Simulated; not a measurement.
## Cold compression of Na$_{2}$Te

```xyz
3
Lattice="0.0000 3.6570 3.6570 3.6570 0.0000 3.6570 3.6570 3.6570 0.0000" Properties=species:S:1:pos:R:3 pbc="T T T"
Na    1.8285    1.8285    1.8285
Na    5.4855    5.4855    5.4855
Te    0.0000    0.0000    0.0000
```

The base volume is that of a database entry, so it needn't be at zero pressure; the structure needn't be the stable phase, at rest or compressed.

Its volume is scaled at fixed shape and fractional positions.

Level of theory: DFT with LDA, scalar-relativistic, in the program; a Γ-centred 9×9×9 k mesh, Fermi–Dirac smearing of 0.05 eV, no spin polarisation. LAPW: all electrons, basis error target 1 meV/atom; PAW: frozen-core files, cutoff 420 eV.

Energies are extrapolated to zero smearing and count from the unscaled cell; pressure is positive in compression; gaps take the mesh and a band path. No temperature or zero-point motion is included.

Spin–orbit coupling is left out, which matters for the heavy atoms. The PAW files were made under PBE.

```csv
V/V0,V (Å³/atom),P LAPW (GPa),ΔE LAPW (eV/atom),P PAW − LAPW (GPa),ΔE PAW − LAPW (meV/atom),gap (eV)
1.00,32.60,-1.60,0.000,0.00,0.0,1.84
0.80,26.08,4.33,0.032,-0.01,-0.2,2.48
0.70,22.82,11.37,?,-0.01,-0.3,2.68
0.45,14.67,78.4,1.957,-0.07,-1.9,1.81
```

Task: Fill in "ΔE LAPW (eV/atom)" for the row "0.70".

Result: 0.185.

Task: How do the Löwdin populations by LAPW change from the unscaled cell to the last row?

Result: Na 2s 1.99 → 1.96, Te 5s 1.84 → 1.72, Te 5p 5.25 → 5.50 electrons an atom. These are projections on the shells that the free atoms fill; 0.08 e a cell lies outside them at the start and 0.08 e at the end.

Run times: 8 timed runs behind this (inputs of 3 atoms) took 3.5 to 15 s of wall time each (median 8.9 s), on one thread of Arm Neoverse V2. Launch command: `dft run input.yaml --threads 1 --pin off --max-ram 3072MiB --backend cpu --events-out ev --progress --plain --runs-dir out`. The hosts were shared, and the program was a development build.
